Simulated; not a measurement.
NiI2:

```
I Ni
1.0
     1.94600    1.12352    6.54467
    -1.94600    1.12352    6.54467
     0.00000   -2.24705    6.54467
I Ni
2 1
Direct
  0.75000 0.75000 0.75000
  0.25000 0.25000 0.25000
  0.00000 0.00000 0.00000
```

Base run:

```yaml
Program: an electronic-structure code
Functional: RPBE
Potentials_or_basis: built-in PAW
Cutoff: "420 eV (not typed: the program's choice for these potentials)"
k_mesh: 8 × 8 × 8
Occupations: fermi-dirac, width 0.05 eV
Spin: collinear spin, ferromagnetic start
Starting_moments: "[0.0, 0.0, 1.0] μB"
```

Its results: band gap on the k mesh 0.05 eV, indirect (least direct gap 0.45 eV); pressure 1.9 GPa; net moment 1.98 μB per cell; site moments I +0.22; Ni +1.30 μB; largest force 0.710 eV/Å.

Question: The run is repeated on the same cell with these changes: functional from RPBE to PBE. What comes out?

Answer: Band gap on the k mesh none (metal or under the smearing width); pressure -0.2 GPa; net moment 1.96 μB per cell; site moments I +0.22; Ni +1.28 μB; largest force 0.803 eV/Å.

PBE binds more tightly than RPBE, so the same cell stands under less pressure.

Caveats: spin-orbit coupling is left out, which moves the levels of the heavy elements; the PAW data sets come from PBE, with cores solved anew for the run's functional, which leaves a small shift of forces and pressure (some runs); semilocal functionals often make such compounds metallic where correlation or magnetic order opens a gap, which also shifts bond lengths (some runs).

Wall-clock times with 3 atoms in the input: RPBE band structure, 53 s; PBE band structure, 96 s. They ran on 2 threads of Intel Xeon at 2.5 GHz (Skylake/Cascade Lake). Launch command: `dft run input.yaml --threads 2 --pin off --max-ram 5632MiB --backend cpu --events-out ev --progress --plain --runs-dir out`. The times give a sense of scale, and aren't a controlled comparison. The hosts were shared, and the program was a development build.
